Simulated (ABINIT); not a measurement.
Here is an ABINIT 10.8.3 (patched build) calculation.

The input run.abi:

```
# Datasets: one volume each
ndtset 7
getwfk -1
scalecart1 3*0.9795861087
scalecart2 3*0.9864848297
scalecart3 3*0.9932883884
scalecart4 3*1.0000000000
scalecart5 3*1.0066227096
scalecart6 3*1.0131594038
scalecart7 3*1.0196128224

# Pseudopotentials
pp_dirpath "./"
pseudos "Pb.GGA_PBE-JTH.xml, Ti.GGA_PBE-JTH.xml, O.GGA_PBE-JTH.xml"

# Structure
acell 3.969049 3.969049 3.969049 Angstrom
rprim
     1.0000000000     0.0000000000     0.0000000000
     0.0000000000     1.0000000000     0.0000000000
     0.0000000000     0.0000000000     1.0000000000
ntypat 3
znucl 82 22 8
natom 5
typat 1 2 3 3 3
xred
     0.0000000000     0.0000000000     0.0000000000
     0.5000000000     0.5000000000     0.5000000000
     0.0000000000     0.5000000000     0.5000000000
     0.5000000000     0.5000000000     0.0000000000
     0.5000000000     0.0000000000     0.5000000000

# Plane-wave basis
ecut 625.861884 eV
pawecutdg 45.0

# k points
kptopt 1
ngkpt 7 7 7
nshiftk 1
shiftk 0.0 0.0 0.0

# Exchange and correlation
ixc 11

# Bands and occupations
nband 27
occopt 3
tsmear 0.00183747

# SCF cycle
nstep 100
tolvrs 1.0e-9

# Output
iomode 3
prtwf 1
prtden 0
prteig 0
prtebands 0
enunit 1
```

Potentials or basis: JTH PAW PBE v2.0.

Command:

```sh
$ abinit run.abi > log 2>&1
```

Task: Predict the equilibrium volume.

Result: 12.50 Å³/atom.

Task: Predict the pressure derivative of the bulk modulus.

Result: 4.5.

Task: Predict the bulk modulus.

Result: 173 GPa.

Energy against volume, from the lowest point:
```tsv
volume (Å³/atom)	energy (meV/atom)
11.755	26.56
12.005	11.23
12.255	2.62
12.505	0.00
12.755	2.77
13.005	10.40
13.255	22.32
```

Caveat: pressures at fixed basis lie under the slope of the energies; the atomic spheres overlap. Spin-orbit coupling is left out, which matters for the levels of Pb.

Time and hardware: the PBE equation of state behind this (5 atoms in its input) took 6.3 min (wall time) on one thread of Arm Neoverse V2. The host was shared with other jobs.
